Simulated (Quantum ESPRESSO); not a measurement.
The system is PrTe.

```
CELL_PARAMETERS angstrom
3.90757 0.00000 0.00000
0.00000 3.90757 0.00000
0.00000 0.00000 3.90757
ATOMIC_POSITIONS crystal
Pr 0.00000 0.00000 0.00000
Te 0.50000 0.50000 0.50000
```

The cell comes from a database or a generator and needn't be the stable form of this composition.

```yaml
Program: Quantum ESPRESSO 7.5
Task: single point
Functional: PBE
Potentials_or_basis: SSSP 1.3 efficiency PBE
Cutoff: 748 eV
Density_cutoff: 5987 eV
k_mesh: 7 × 7 × 7
Occupations: fermi-dirac, width 0.05 eV
Spin: collinear spin, ferromagnetic start
Starting_moments: "[2.0, 0.0] μB"
```

On this cell: pressure -0.1 GPa; largest force zero by symmetry; net moment 2.95 μB per cell; site moments Pr +2.60; Te -0.07 μB; band gap on the k mesh none (metal or under the smearing width).

The same run follows on a disturbed copy (atoms moved at random, drawn with an rms of 0.05 Å):

```
Pr Te
1.0
     3.90757    0.00000    0.00000
     0.00000    3.90757    0.00000
     0.00000    0.00000    3.90757
Pr Te
1 1
Cartesian
  -0.0586 0.0272 0.0321
  1.9415 1.9158 1.9199
```

What does the disturbed cell give?

The energy (extrapolated to zero smearing) moves by -37.1 meV/atom; pressure 0.5 GPa; largest force 0.243 eV/Å; net moment 2.94 μB per cell; site moments Pr +2.56; Te -0.06 μB; band gap on the k mesh none (metal or under the smearing width).

Forces in eV/Å, atoms in the order of the input:
```
Pr   0.110 -0.150 -0.155
Te  -0.110  0.150  0.155
```

Stress tensor (GPa, compression positive):
```
 0.53  0.39 -0.63
 0.39  0.53 -0.35
-0.63 -0.35  0.52
```

The energy falls, though the first cell shows no forces: that form is unstable against this distortion, unless noise or another electronic state is at work.

Caveats: the magnetic or orbital state may not be the lowest; spin-orbit coupling is left out, which moves the levels of the heavy elements; without U or exact exchange the f levels are misplaced, which can close gaps and shift moments and volumes.

Timing: of two timed runs behind this (PBE single point; inputs of 2 atoms), the shorter took 1.9 min of wall time and the longer 20 min, on one thread of Arm Neoverse V2. Launch command of the longer: `OMP_NUM_THREADS=1 pw.x -in pw.in > pw.out`. The hosts were shared, so the times are rough.
